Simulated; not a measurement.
SnPt3: computed properties

All numbers below come from DFT PBE, scalar-relativistic, plane waves, PAW.

Cutoff 420 eV; k points 10×10×10 on the computed 4-atom cell (Γ-centred); Gaussian smearing, width 0.10 eV; no spin polarisation.

The structure is relaxed at this level of theory with its symmetry kept. Whether it is the stable form of this composition wasn't checked.

The structure is cubic, space group Pm-3m (No. 221). Conventional cell: a = 4.061 Å, b = 4.061 Å, c = 4.061 Å, α = 90.00°, β = 90.00°, γ = 90.00°. Sn (site symmetry m-3m) is surrounded by 12 Pt at 2.87 Å. Pt (site symmetry 4/mmm) has 4 Sn at 2.87 Å and 8 Pt at 2.87 Å as nearest neighbours.

```json
{
 "Volume per atom": "16.74 Å³",
 "Formation energy from the elements' standard states (uncorrected)": "-0.367 eV/atom",
 "Kohn–Sham band gap": "none (metal)",
 "Density of states at the Fermi level": "1.57 states/eV per cell",
 "Löwdin character within 0.5 eV of the Fermi level": "Pt 5d 90 %, Sn 5p 8 %",
 "Bader charges (e)": "Sn (1 in the cell) 1.17, Pt (3 in the cell) -0.39"
}
```

Spin-orbit coupling is left out, which matters for the bands of heavy elements.

Timing: 3 timed runs behind this took 4.2 to 27 s of wall time each, on one thread of Intel Xeon 6975P-C (Granite Rapids), where recorded. For example: PBE single point, 27 s. Some hosts were shared with other jobs. The program was a development build.
